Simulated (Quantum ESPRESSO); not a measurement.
# MoP (P-6m2) in Quantum ESPRESSO: further runs, part 2 of 3

Quantum ESPRESSO 7.5. Earlier steps stand in the parts before.

### Step 3. Phonons, PBE

File pw.in:

```
&CONTROL
  calculation = 'scf'
  prefix = 'pwscf'
  outdir = './tmp'
  pseudo_dir = './pseudo'
  tprnfor = .true.
  tstress = .true.
  disk_io = 'low'
/
&SYSTEM
  ibrav = 0
  nat = 2
  ntyp = 2
  ecutwfc = 36
  ecutrho = 216
  nbnd = 16
  occupations = 'smearing'
  smearing = 'gaussian'
  degauss = 0.01999163
/
&ELECTRONS
  conv_thr = 4d-10
  electron_maxstep = 120
  mixing_beta = 0.5
/
ATOMIC_SPECIES
Mo    95.9500 Mo.GGA_PBE-JTH.UPF
P     30.9738 P.GGA_PBE-JTH.UPF
CELL_PARAMETERS angstrom
   3.2230000000    0.0000000000    0.0000000000
  -1.6115000000    2.7911998764    0.0000000000
   0.0000000000    0.0000000000    3.1910000000
ATOMIC_POSITIONS crystal
Mo     0.0000000000    0.0000000000    0.0000000000
P      0.3333333333    0.6666666667    0.5000000000
K_POINTS automatic
10 10 8 0 0 0
```

File relax.in:

```
&CONTROL
  calculation = 'vc-relax'
  prefix = 'pwscf'
  outdir = './tmp'
  pseudo_dir = './pseudo'
  tprnfor = .true.
  tstress = .true.
  disk_io = 'low'
  nstep = 40
  forc_conv_thr = 0.0001
  etot_conv_thr = 1d-06
/
&SYSTEM
  ibrav = 0
  nat = 2
  ntyp = 2
  ecutwfc = 36
  ecutrho = 216
  nbnd = 16
  occupations = 'smearing'
  smearing = 'gaussian'
  degauss = 0.01999163
/
&ELECTRONS
  conv_thr = 4d-10
  electron_maxstep = 120
  mixing_beta = 0.5
/
&IONS
  ion_dynamics = 'bfgs'
/
&CELL
  cell_dynamics = 'bfgs'
  press = 0
  press_conv_thr = 0.2
/
ATOMIC_SPECIES
Mo    95.9500 Mo.GGA_PBE-JTH.UPF
P     30.9738 P.GGA_PBE-JTH.UPF
CELL_PARAMETERS angstrom
   3.2230000000    0.0000000000    0.0000000000
  -1.6115000000    2.7911998764    0.0000000000
   0.0000000000    0.0000000000    3.1910000000
ATOMIC_POSITIONS crystal
Mo     0.0000000000    0.0000000000    0.0000000000
P      0.3333333333    0.6666666667    0.5000000000
K_POINTS automatic
10 10 8 0 0 0
```

File scf2.in:

```
&CONTROL
  calculation = 'scf'
  prefix = 'pwscf'
  outdir = './tmp'
  pseudo_dir = './pseudo'
  tprnfor = .true.
  tstress = .true.
  disk_io = 'low'
/
&SYSTEM
  ibrav = 0
  nat = 2
  ntyp = 2
  ecutwfc = 36
  ecutrho = 216
  nbnd = 16
  occupations = 'smearing'
  smearing = 'gaussian'
  degauss = 0.01999163
/
&ELECTRONS
  conv_thr = 1d-13
  electron_maxstep = 120
  mixing_beta = 0.5
  startingpot = 'file'
  startingwfc = 'file'
/
ATOMIC_SPECIES
Mo    95.9500 Mo.GGA_PBE-JTH.UPF
P     30.9738 P.GGA_PBE-JTH.UPF
CELL_PARAMETERS angstrom
   3.2426658977    0.0000000000    0.0000000000
  -1.6213329489    2.8082310434    0.0000000000
   0.0000000000    0.0000000000    3.1949835378
ATOMIC_POSITIONS crystal
Mo     0.0000000000    0.0000000000    0.0000000000
P      0.3333333333    0.6666666667    0.5000000000
K_POINTS automatic
10 10 8 0 0 0
```

File ph.in:

```
phonons of MoP
&INPUTPH
  prefix = 'pwscf'
  outdir = './tmp'
  tr2_ph = 1d-16
  fildyn = 'dyn'
  niter_ph = 60
  alpha_mix(1) = 0.4
/
0.0000000000 0.0000000000 0.0000000000
```

File dynmat.in:

```
&INPUT
  fildyn = 'dyn'
  asr = 'crystal'
  filout = 'dynmat.disp'
  fileig = 'dynmat.eig'
/
```

Potentials or basis: JTH 2.0 PBE.

On the command line:

```sh
OMP_NUM_THREADS=1 pw.x -in pw.in > pw.out
OMP_NUM_THREADS=1 pw.x -in relax.in > relax.out
OMP_NUM_THREADS=1 pw.x -in scf2.in > scf2.out
OMP_NUM_THREADS=1 ph.x -in ph.in > ph.out
OMP_NUM_THREADS=1 dynmat.x -in dynmat.in > dynmat.out
```

pw.out:

```text
This program is part of the open-source Quantum ESPRESSO suite
     for quantum simulation of materials; please cite
         "P. Giannozzi et al., J. Phys.:Condens. Matter 21 395502 (2009);
         "P. Giannozzi et al., J. Phys.:Condens. Matter 29 465901 (2017);
         "P. Giannozzi et al., J. Chem. Phys. 152 154105 (2020);
     in publications or presentations arising from this work. More details at

     file Mo.GGA_PBE-JTH.UPF: wavefunction(s)  4S 5S 4P 0P 4D 0D renormalized
     file P.GGA_PBE-JTH.UPF: wavefunction(s)  0S 0P renormalized
     Message from routine setup:
     using ibrav=0 with symmetry is DISCOURAGED, use correct ibrav instead

     G-vector sticks info
     --------------------
     sticks:   dense  smooth     PW     G-vecs:    dense   smooth      PW
     Sum         559     367    121                10403     5681    1057

     Using Slab Decomposition

     bravais-lattice index     =            0
     lattice parameter (alat)  =       6.0906  a.u.
     unit-cell volume          =     193.7201 (a.u.)^3
     number of atoms/cell      =            2
     number of atomic types    =            2
     number of electrons       =        19.00
     number of Kohn-Sham states=           16
     kinetic-energy cutoff     =      36.0000  Ry
     charge density cutoff     =     216.0000  Ry
     scf convergence threshold =      4.0E-10
     mixing beta               =       0.5000
     number of iterations used =            8  plain     mixing
     Exchange-correlation= SLA PW PBX PBC
                           (   1   4   3   4   0   0   0)

     celldm(1)=   6.090587  celldm(2)=   0.000000  celldm(3)=   0.000000
     celldm(4)=   0.000000  celldm(5)=   0.000000  celldm(6)=   0.000000

     crystal axes: (cart. coord. in units of alat)
               a(1) = (   1.000000   0.000000   0.000000 )
               a(2) = (  -0.500000   0.866025   0.000000 )
               a(3) = (   0.000000   0.000000   0.990071 )

     reciprocal axes: (cart. coord. in units 2 pi/alat)
               b(1) = (  1.000000  0.577350 -0.000000 )
               b(2) = (  0.000000  1.154701  0.000000 )
               b(3) = (  0.000000 -0.000000  1.010028 )

     PseudoPot. # 1 for Mo read from file:
     Mo.GGA_PBE-JTH.UPF
     Pseudo is Projector augmented-wave + core cor, Zval = 14.0
     Generated using ATOMPAW code
     Shape of augmentation charge: SINC**2
     Using radial grid of 1076 points,  6 beta functions with:
                l(1) =   0
                l(2) =   0
                l(3) =   1
                l(4) =   1
                l(5) =   2
                l(6) =   2
     Q(r) pseudized with 0 coefficients

     PseudoPot. # 2 for P  read from file:
     P.GGA_PBE-JTH.UPF
     Pseudo is Projector augmented-wave + core cor, Zval =  5.0
     Generated using ATOMPAW code
     Shape of augmentation charge: SINC**2
     Using radial grid of  994 points,  4 beta functions with:
                l(1) =   0
                l(2) =   0
                l(3) =   1
                l(4) =   1
     Q(r) pseudized with 0 coefficients

     atomic species   valence    mass     pseudopotential
     Mo               14.00    95.95000     Mo( 1.00)
     P                 5.00    30.97380     P ( 1.00)

     12 Sym. Ops. (no inversion) found

   Cartesian axes

     site n.     atom                  positions (alat units)
         1        Mo     tau(   1) = (   0.0000000   0.0000000   0.0000000  )
         2        P      tau(   2) = (  -0.0000000   0.5773503   0.4950357  )

     number of k points=    70  Gaussian smearing, width (Ry)=  0.0200
                       cart. coord. in units 2pi/alat
        k(    1) = (   0.0000000   0.0000000   0.0000000), wk =   0.0025000
        k(    2) = (   0.0000000   0.0000000   0.1262535), wk =   0.0050000
        k(    3) = (   0.0000000   0.0000000   0.2525071), wk =   0.0050000
        k(    4) = (   0.0000000   0.0000000   0.3787606), wk =   0.0050000
        k(    5) = (   0.0000000   0.0000000  -0.5050141), wk =   0.0025000
        k(    6) = (   0.0000000   0.1154701   0.0000000), wk =   0.0150000
[... 62 lines left out ...]
        k(   69) = (   0.3000000   0.5196152   0.3787606), wk =   0.0300000
        k(   70) = (   0.3000000   0.5196152  -0.5050141), wk =   0.0150000

     Dense  grid:    10403 G-vectors     FFT dimensions: (  30,  30,  30)

     Smooth grid:     5681 G-vectors     FFT dimensions: (  24,  24,  24)

     Check: negative core charge=   -0.000001

     Initial potential from superposition of free atoms

     starting charge      18.9986, renormalised to      19.0000

     negative rho (up, down):  6.004E-05 0.000E+00
     Starting wfcs are   26 randomized atomic wfcs

     Self-consistent Calculation

     iteration #  1     ecut=    36.00 Ry     beta= 0.50
     Davidson diagonalization with overlap
     ethr =  1.00E-02,  avg # of iterations =  4.9

     negative rho (up, down):  4.330E-04 0.000E+00

     total energy              =    -419.44510916 Ry
     estimated scf accuracy    <       0.28691300 Ry

     iteration #  2     ecut=    36.00 Ry     beta= 0.50
     Davidson diagonalization with overlap
     ethr =  1.51E-03,  avg # of iterations =  2.2

     negative rho (up, down):  4.602E-04 0.000E+00

     total energy              =    -419.52078882 Ry
     estimated scf accuracy    <       0.15357849 Ry
[... 46 lines left out ...]
     iteration #  8     ecut=    36.00 Ry     beta= 0.50
     Davidson diagonalization with overlap
     ethr =  2.74E-10,  avg # of iterations =  2.1

     negative rho (up, down):  7.132E-04 0.000E+00

     total energy              =    -419.55056937 Ry
     estimated scf accuracy    <          4.6E-09 Ry

     iteration #  9     ecut=    36.00 Ry     beta= 0.50
     Davidson diagonalization with overlap
     ethr =  2.40E-11,  avg # of iterations =  2.4

     negative rho (up, down):  7.133E-04 0.000E+00

     End of self-consistent calculation

          k = 0.0000 0.0000 0.0000 (   701 PWs)   bands (ev):

   -44.0977 -18.2530 -18.0325 -18.0325   3.1721  12.9403  13.8137  13.8137
    16.3944  17.3893  17.3893  21.2439  21.2439  22.6810  26.0735  26.0744

          k = 0.0000 0.0000 0.1263 (   713 PWs)   bands (ev):

   -44.0948 -18.2969 -18.0287 -18.0287   3.4239  12.6043  13.9302  13.9302
    16.3352  16.8146  16.8146  21.6245  21.6245  22.8914  25.9275  25.9275

          k = 0.0000 0.0000 0.2525 (   708 PWs)   bands (ev):

   -44.0876 -18.4017 -18.0195 -18.0195   4.1220  11.4727  14.2188  14.2188
    15.9050  15.9050  16.7995  21.3783  21.3783  23.4376  26.9269  26.9269

          k = 0.0000 0.0000 0.3788 (   720 PWs)   bands (ev):

   -44.0804 -18.5046 -18.0103 -18.0103   5.0596  10.0314  14.4173  14.4173
    15.4427  15.4427  17.8300  20.4886  20.4886  24.2236  27.2942  29.1891
[... 93 lines left out ...]
   -44.0586 -18.3461 -18.3182 -18.0897   5.7338  10.4801  12.4451  13.7306
    14.9813  17.7716  18.5133  20.7547  20.9259  23.6871  25.9732  28.7554

          k = 0.0000 0.4619 0.3788 (   716 PWs)   bands (ev):

   -44.0517 -18.4387 -18.3026 -18.0796   5.9060  10.7085  12.2472  13.0407
    15.4632  18.0128  18.4424  20.8791  22.5059  22.7645  25.0433  27.2155

          k = 0.0000 0.4619-0.5050 (   724 PWs)   bands (ev):

   -44.0489 -18.4768 -18.2960 -18.0753   5.9634  10.9033  12.0706  12.8012
    15.5751  18.0979  18.9814  20.3091  23.1049  23.4719  23.9277  26.1375

          k = 0.0000-0.5774 0.0000 (   704 PWs)   bands (ev):

   -44.0651 -18.3737 -18.2064 -18.1116   5.8138   9.8564  13.1745  13.3868
    15.8292  16.6911  18.8379  19.4824  21.7643  23.2419  25.4879  28.8788

          k = 0.0000-0.5774 0.1263 (   706 PWs)   bands (ev):

   -44.0623 -18.3668 -18.2456 -18.1074   5.8729   9.9269  12.6587  14.1834
    14.7605  17.7135  19.1695  19.2097  21.0812  23.8739  25.6699  28.3478

          k = 0.0000-0.5774 0.2525 (   704 PWs)   bands (ev):

   -44.0555 -18.3501 -18.3390 -18.0971   5.9758  10.1446  12.4063  13.6457
    15.1386  18.3101  18.5305  20.5221  20.7183  23.5904  25.7491  28.4373

          k = 0.0000-0.5774 0.3788 (   712 PWs)   bands (ev):

   -44.0487 -18.4316 -18.3328 -18.0868   6.0173  10.5768  12.1509  12.9278
    15.8512  18.4794  18.4993  20.6946  22.3687  22.7749  24.1573  26.9938

          k = 0.0000-0.5774-0.5050 (   724 PWs)   bands (ev):

   -44.0459 -18.4694 -18.3258 -18.0825   6.0164  10.9779  11.8155  12.6814
    16.0685  18.5562  18.9619  20.6698  22.1823  23.3150  23.7943  25.4322

          k = 0.1000 0.1732 0.0000 (   702 PWs)   bands (ev):

   -44.0890 -18.2405 -18.1236 -18.0563   3.7075  12.3831  13.7163  14.2354
    14.8075  17.1495  19.4128  19.6253  20.3110  24.3372  25.4245  27.5700

          k = 0.1000 0.1732 0.1263 (   699 PWs)   bands (ev):

   -44.0861 -18.2834 -18.1187 -18.0523   3.9288  12.4505  13.3280  14.1409
    14.8797  16.5916  18.8223  20.3180  20.9650  24.5102  25.4615  27.0452

          k = 0.1000 0.1732 0.2525 (   704 PWs)   bands (ev):

   -44.0790 -18.3852 -18.1073 -18.0428   4.5285  11.6963  13.1679  14.1133
    15.1080  15.9603  18.1665  20.6843  21.6394  25.2163  25.4885  27.0026
[... 173 lines left out ...]
   -44.0521 -18.3327 -18.2816 -18.2108   6.2237  10.9112  11.9251  12.2862
    15.4598  18.2902  18.9995  19.6419  22.1399  24.3319  25.9780  28.2232

          k = 0.3000 0.5196 0.3788 (   702 PWs)   bands (ev):

   -44.0453 -18.4238 -18.2660 -18.1980   6.2469  10.5061  11.5827  13.1784
    15.6426  18.6427  19.9901  20.5117  21.7179  22.5227  24.2029  27.4961

          k = 0.3000 0.5196-0.5050 (   700 PWs)   bands (ev):

   -44.0425 -18.4612 -18.2596 -18.1927   6.2525  10.3409  11.3802  13.8187
    15.7177  18.7271  20.3790  20.6621  21.6115  22.7011  22.7333  27.1117

     the Fermi energy is    17.1250 ev

!    total energy              =    -419.55056937 Ry
     total all-electron energy =      -419.550569 Ry
     estimated scf accuracy    <          1.8E-10 Ry
     smearing contrib. (-TS)   =      -0.00185809 Ry
     internal energy E=F+TS    =    -419.54871128 Ry

     The total energy is F=E-TS. E is the sum of the following terms:
     one-electron contribution =     -24.20710540 Ry
     hartree contribution      =      27.70695870 Ry
     xc contribution           =     -20.36767627 Ry
     ewald contribution        =    -126.41765162 Ry
     one-center paw contrib.   =    -276.26323669 Ry

     convergence has been achieved in   9 iterations

     negative rho (up, down):  7.133E-04 0.000E+00

     Forces acting on atoms (cartesian axes, Ry/au):

     atom    1 type  1   force =     0.00000000    0.00000000    0.00000000
     atom    2 type  2   force =    -0.00000000   -0.00000000    0.00000000

     Total force =     0.000000     Total SCF correction =     0.000000

     Computing stress (Cartesian axis) and pressure

     negative rho (up, down):  7.133E-04 0.000E+00
          total   stress  (Ry/bohr**3)                   (kbar)     P=       29.03
   0.00021061  -0.00000000   0.00000000           30.98       -0.00        0.00
   0.00000000   0.00021061   0.00000000            0.00       30.98        0.00
   0.00000000   0.00000000   0.00017090            0.00        0.00       25.14

=------------------------------------------------------------------------------=
   JOB DONE.
=------------------------------------------------------------------------------=
```

Wall time 5.7 min (1 thread of Arm Neoverse V1, shared host); peak memory 0.11 GiB.

What came out:

```
Free energy                            : -5708.2806 eV
Relaxed volume                         : 14.55 Å³/atom
Relaxed cell                           : a = 3.243 Å, b = 3.243 Å, c = 3.195 Å, α = 90.00°, β = 90.00°, γ = 120.00°
Space group after relaxing (to 0.05 Å) : P-6m2 (No. 187)
Pressure after relaxing                : 0.0 GPa
Band gap on the k mesh                 : none (metal or under the smearing width)
Highest phonon frequency at Γ          : 401 cm⁻¹
```

The path:
| step | energy change (eV) | largest force (eV/Å) | pressure (GPa) | volume (Å³) |
| --- | --- | --- | --- | --- |
| 1 | 0.0000 | 0.0000 | 2.90 | 28.71 |
| 2 | -0.0033 | 0.0000 | -0.44 | 29.13 |
| 3 | -0.0036 | 0.0000 | -0.03 | 29.09 |
| 4 | -0.0037 | 0.0000 | 0.06 | 29.09 |
| 5 | -0.0037 | 0.0000 | 0.01 | 29.09 |

Final structure:
```
Mo P
1.0
     3.24267    0.00000    0.00000
    -1.62133    2.80823    0.00000
     0.00000    0.00000    3.19498
Mo P
1 1
Direct
  0.00000 0.00000 0.00000
  0.33333 0.66667 0.50000
```

Phonon frequencies in cm⁻¹ (negative: imaginary):
| q point | frequencies |
| --- | --- |
| (0.000, 0.000, 0.000) | -5 2 2 390 401 401 |

Optical modes at Γ, degenerate ones joined:
| cm⁻¹ | components | symmetry | active in |
| --- | --- | --- | --- |
| 390 | 1 | A''2 | IR |
| 401 | 2 | E' | IR and Raman |

Caveat: the mesh is thin for the phonons of a metal; the cutoff is low for these files, which shifts pressure and relaxed volume.

(Part 2 of 3 ends here.)
